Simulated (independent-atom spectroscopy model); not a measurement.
k-ratios are calculated against notional pure-element standards by Monte Carlo with 8000 tracks; absorption is included, secondary fluorescence is not, and H to Be give no line.

Task: At 15 keV and take-off angle 40° a compound of density 4.649 g/cm³ gives the k-ratios K Kα 0.0650, Hg Mα 0.483, Ge Lα 0.101, S Kα 0.242. It holds only these elements. What is its simplest formula?

Result: The composition follows by iterating the matrix correction: K₂Hg₃Ge₂S₈, with mass fractions K 7.2 %, Hg 55.6 %, Ge 13.4 %, S 23.7 %. The matrix corrections, mass fraction over k-ratio, are K 1.11, Hg 1.15, Ge 1.33, S 0.98; the escaping fractions of the generated X-rays are K 0.73, Hg 0.79, Ge 0.53, S 0.78.

Run: 0.67 s of CPU time on 1 thread of Intel(R) Xeon(R) Processor @ 2.60GHz (shared host), peak memory 0.87 GiB. The time includes the standards where they had not yet been cached.
